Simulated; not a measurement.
The cell is a 6-atom cell of BPO₄ started from a crystallographic database; cell and atoms were relaxed with r2SCAN. It is tetragonal, I-4 (No. 82); a = 4.352 Å, c = 6.658 Å in the conventional setting, 10.51 Å³ an atom. Around B lie 4 O at 1.46 Å; around P lie 4 O at 1.53 Å; around O lie 1 B at 1.46 Å and 1 P at 1.53 Å.

4 runs of a PAW code on this cell differ in the functional (and in the settings that go with it). Levels are in eV from each run's valence top; v1 is the last filled band, c1 the first empty one.

Run A, mean stress 0.0 GPa (compression positive):
```
point     v2     v1     c1     c2
    Γ  -0.21  -0.21   8.26   9.46
    X  -0.14  -0.14  10.69  10.85
    P  -0.29  -0.26  10.66  10.71
```

Run B, mean stress -0.7 GPa (compression positive):
```
point     v2     v1     c1     c2
    Γ  -0.24  -0.24   9.52  10.63
    X  -0.14  -0.14  11.97  12.08
    P  -0.32  -0.28  11.89  11.99
```

Run C, mean stress -0.7 GPa (compression positive):
```
point     v2     v1     c1     c2
    Γ  -0.24  -0.24  10.29  11.41
    X  -0.14  -0.14  12.76  12.87
    P  -0.32  -0.28  12.68  12.79
```

Run D, mean stress -1.8 GPa (compression positive):
```
point     v2     v1     c1     c2
    Γ  -0.22  -0.22   9.23  10.45
    X  -0.14  -0.14  11.78  11.87
    P  -0.31  -0.27  11.71  11.80
```

**Question.** Match the runs to r2SCAN, r2SCANh, HSE06, PBE0.

**Answer.** A is r2SCAN, B is HSE06, C is PBE0, D is r2SCANh. In order of the gap: r2SCAN 8.26, r2SCANh 9.23, HSE06 9.52, PBE0 10.29 eV. The stress vanishes for r2SCAN, which relaxed the cell.

The values are computed, spin-unpolarised, and not measurements.

The stress of a hybrid is loosely converged in these runs.

Wall time of the runs with 6 atoms in the input: PBE band structure, 6 s; r2SCAN single point, 10 s; PBE relaxation, 30 s; r2SCAN relaxation, 42 s; PBE0 single point, 1.7 min; HSE06 single point, 1.8 min; r2SCANh single point, 2.5 min. They ran on 4 threads of Intel Xeon Platinum 8259CL (Skylake/Cascade Lake). Each time covers all that its run computed. The hosts were shared with other jobs. The program was a development build.
